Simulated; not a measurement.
**ScBi: strain energy, fitted**

ScBi, Fm-3m, a = 5.940 Å. The structure is a Materials Project entry; whether it is the stable form wasn't checked. The program: PBEsol, PAW, 420 eV, Γ-centred 10×10×8 mesh on 4 atoms, Gaussian smearing 0.10 eV; no spin polarisation. Series: shear of c along a, cell held, atoms fixed by symmetry; x is the strain in per cent (engineering shear). The axes a, b, c are those of the computed cell (4.200, 4.200, 5.940 Å), along [1 1 0], [-1 1 0], [0 0 1] of the cell named above. y is the free energy over the unstrained cell, V0 = 26.203 Å³/atom. Symmetry makes y even in x.

```
x (%) y (meV/atom)
  0.0          0.00
  2.0          0.71
  4.0          2.78
  6.0          6.17
  8.0         10.85
 12.0             ?
```

Q: Fit y = c2 x² + c4 x⁴ to the other rows, turn c2 into a modulus, and predict the missing energy.

A: Least squares on the rows shown. y = 0.17445 x² − 7.7450×10⁻⁵ x⁴. In eV per unit strain² c2 is 1.744; this is the shear stiffness (E = ½ C V0 γ²): 2 × 1.744 × 160.2 / (26.203) = 21 GPa. At x = 12.0 the fit asked for gives 23.51 meV/atom. The run gave 23.91 meV/atom, so the fit is 0.40 meV/atom too low, 1.7 % of the span of the series, against an rms of 0.009 meV/atom on the fitted rows. The row lies outside the fitted range. With a term in x⁶ added, a fit to the same known rows predicts 25.30 meV/atom, which misses by about as much or more on the other side: the known rows don't fix the higher terms.

Spin–orbit coupling is left out, which can shift energies with elements as heavy as these.

Run times: 6 of the runs behind this (PBEsol single point; inputs of 4 atoms) took 16 to 37 s of wall time each (median 34 s), on one thread (processor not recorded). Launch command: `dft run input.yaml --threads 1 --pin off --max-ram 1331MiB --backend cpu --events-out ev --progress --plain --runs-dir out`. The program was a development build.
